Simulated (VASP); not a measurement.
**GdBi under changes of volume**

One of the cells (33.240 Å³/atom); the others are scaled copies at fixed shape and fractional positions:

```
Bi Gd
1.0
     0.00000    3.21530    3.21530
     3.21530    0.00000    3.21530
     3.21530    3.21530    0.00000
Bi Gd
1 1
Direct
  0.50000 0.50000 0.50000
  0.00000 0.00000 0.00000
```

The cell is a database's computed one.

```yaml
Program: VASP 6.6.1
Functional: PBE
Potentials_or_basis: VASP PAW PBE potentials, release 64 (Bi_d, Gd)
Cutoff: 520 eV
k_mesh: 7 × 7 × 7
Occupations: fermi-dirac, width 0.05 eV
Spin: collinear spin, ferromagnetic start
Starting_moments: "[0.0, 7.0] μB"
```

```csv
volume (Å³/atom),energy over the lowest point (meV/atom),pressure (GPa)
30.633,?,?
31.285,12.32,2.7
31.937,3.68,1.5
33.240,0.00,-0.6
33.892,4.04,-1.5
34.544,11.50,-2.3
```

Task: What does the run at 30.633 Å³/atom give?

Result: Energy over the lowest point 26.08 meV/atom; pressure 4.0 GPa.

Worked out: A Birch-Murnaghan fit of order 3 (a polynomial in V^(-2/3)) to the other rows has its minimum at 32.87 Å³/atom with B0 = V·E''(V) = 50 GPa and B' = 4.4. It gives 26.18 meV/atom at 30.633 Å³/atom, against the run's 26.08, and -dE/dV = 4.1 GPa, against 4.0.

Energies are extrapolated to zero smearing.

Caveats: without U or exact exchange the f levels are misplaced, which can shift volumes.

Time and hardware: 6 timed runs behind this (PBE equation of state; inputs of 2 atoms) took 1.8 to 3.5 min of wall time each (median 2.2 min), on one MPI rank of Intel Xeon 6975P-C (Granite Rapids). Launch command: `mpirun -np 1 vasp_std > vasp.out`. The hosts were shared with other jobs.
